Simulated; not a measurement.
Wanted: the native input for a run.

| Item | Value |
| --- | --- |
| Task | relaxation of cell and atoms |
| Functional | RPBE |
| Potentials or basis | built-in PAW |
| Cutoff | 420 eV (not typed: the program's choice for these potentials) |
| k mesh | 8 × 8 × 5 |
| Occupations | fermi-dirac, width 0.05 eV |
| Spin | no spin polarisation |

The system is SnPt.

```
CELL_PARAMETERS angstrom
4.10140 0.00000 0.00000
-2.05070 3.55192 0.00000
0.00000 0.00000 5.44050
ATOMIC_POSITIONS crystal
Pt 0.00000 0.00000 0.50000
Pt 0.00000 0.00000 0.00000
Sn 0.66667 0.33333 0.75000
Sn 0.33333 0.66667 0.25000
```

One way to write it, as run:

input.yaml

```yaml
crystal:
  lattice:
    - [4.1014, 0.0, 0.0]
    - [-2.0507, 3.5519165911, 0.0]
    - [0.0, 0.0, 5.4405]
  atoms:
    - { symbol: Pt, position: [0.0, 0.0, 0.5] }
    - { symbol: Pt, position: [0.0, 0.0, 0.0] }
    - { symbol: Sn, position: [0.6666666667, 0.3333333333, 0.75] }
    - { symbol: Sn, position: [0.3333333333, 0.6666666667, 0.25] }
hamiltonian:
  xc: rpbe
  pseudopotentials: { kind: paw }
kpoints:
  mp_grid: { grid: [8, 8, 5] }
scf:
  occupations: { method: fermi_dirac, width: 0.05 }
output:
  forces: true
  stress: true
  eigenvalues: true
  write_density: true
  write_potential: true
  elf: true
  volumetric_format: npy
relax:
  f_tol: 0.01
  max_steps: 40
  cell: { stress_tol: 0.05 }
```

Potentials or basis: built-in PAW.

Run with:

```console
$ dft run input.yaml --threads 2 --pin off --max-ram 5632MiB --backend cpu --events-out ev --progress --plain --runs-dir out
```

It gave:

The relaxed volume is 21.33 Å³/atom, the relaxed cell is a = 4.214 Å, b = 4.214 Å, c = 5.546 Å, α = 90.00°, β = 90.00°, γ = 120.00° and the space group after relaxing (to 0.05 Å) is P6_3/mmc (No. 194). The energy gained by relaxing is 45.5 meV/atom and the ionic steps are 6. The pressure after relaxing is 0.0 GPa and the band gap on the k mesh is none (metal or under the smearing width).

Caveat: the plane-wave basis is chosen anew once the cell has moved, so the energies of steps on either side of that aren't comparable; the PAW data sets come from PBE, with cores solved anew for the run's functional, which leaves a small shift of forces and pressure.

It took 18 s on 2 threads of Arm Neoverse V2, with other jobs on the host, peak memory 0.42 GiB.
